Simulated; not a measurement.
## SCF settings study, CaB$_{6}$

The cell (7 atoms) is CaB$_{6}$ in the coordinates of a database entry, unrelaxed (space group Pm-3m). Forces or pressure are large there, so the entry is far from the computed equilibrium and may be faulty or of a sample under other conditions. Source: COD entry 1011310, which need not be the ambient phase.

```
CELL_PARAMETERS angstrom
4.14500 0.00000 0.00000
0.00000 4.14500 0.00000
0.00000 0.00000 4.14500
ATOMIC_POSITIONS crystal
Ca 0.50000 0.50000 0.50000
B 0.00000 0.00000 0.29300
B 0.00000 0.00000 0.70700
B 0.29300 0.00000 0.00000
B 0.70700 0.00000 0.00000
B 0.00000 0.29300 0.00000
B 0.00000 0.70700 0.00000
```

Site labels below count the atoms in this order, from 1.

Computed with DFT, PBE, PAW, plane waves, scalar-relativistic.

```json
{"Plane-wave cutoff": "420 eV", "k-point mesh": "6×6×6 (Γ-centred)", "Occupations": "Fermi–Dirac smearing, 0.05 eV", "Spin": "off"}
```

The starting density is a sum of atomic densities corrected by a trained network, so it is already close to self-consistency.

Gaps of semilocal functionals run low against measured ones.

Command:
```sh
dft run input.yaml --threads 2 --pin off --max-ram 5120MiB --backend cpu --events-out ev --progress --plain --runs-dir out
```

Machine: 2 threads of Arm Neoverse V2, on a shared host.

One run per row. The search for lower states is off throughout, and rows that name a mixer don't switch to direct minimisation unless they say so. “A, then B” is a new run with the settings A changed by B. Counts include iterations that the program adds to test a close or to solve more bands, and some failed runs stop two short of their limit.

```tsv
settings	iteration limit	outcome	wall time (s)	result against the default run
default SCF settings	default	converged in 6 iterations	1.3	reference
fixed occupations	50	converged in 6 iterations	0.8	free energy shifted by +0.1 meV/atom, zero-width estimate unchanged, forces change by up to 0.010 eV/Å
iteration limit 10	10	converged in 5 iterations	0.82	the same free energy
MSR1 mixing, preconditioner LDOS	50	converged in 6 iterations	0.84	the same free energy
linear mixing, β 0.4, Kerker	50	converged in 19 iterations	1.3	the same free energy
linear mixing, β 0.7, Kerker	50	converged in 10 iterations	0.94	the same free energy
one k-point (Gamma), no switch to direct minimisation	50	converged in 7 iterations	0.31	free energy shifted by +648 meV/atom, forces change by up to 7.031 eV/Å, pressure 11.7 GPa against 2.2
Broyden, β 0.7, preconditioner LDOS	50	converged in 5 iterations	0.78	the same free energy
0 bands beyond the filled ones	50	input refused	0.04	inconsistent input (scf.n_extra_bands, scf.occupations.method): n_bands = 14 leaves no empty band above the 14 bands per channel that the deck's 28 electrons occupy, [...]
0 bands beyond the filled ones, then 12 bands beyond the filled ones	50	converged in 6 iterations	0.86	the same free energy
2 bands beyond the filled ones	50	converged in 6 iterations	0.8	the same free energy
1 band beyond the filled ones	50	converged in 6 iterations	0.97	the same free energy
```

With the default settings (MSR1 mixing, preconditioner Resta) the run converges, with a gap of 0.20 eV on the k-mesh. At the default threshold and band count the same state takes 5 iterations at best (“iteration limit 10”) and 19 at worst (“linear mixing, β 0.4, Kerker”). 1 of 12 runs gave no result.
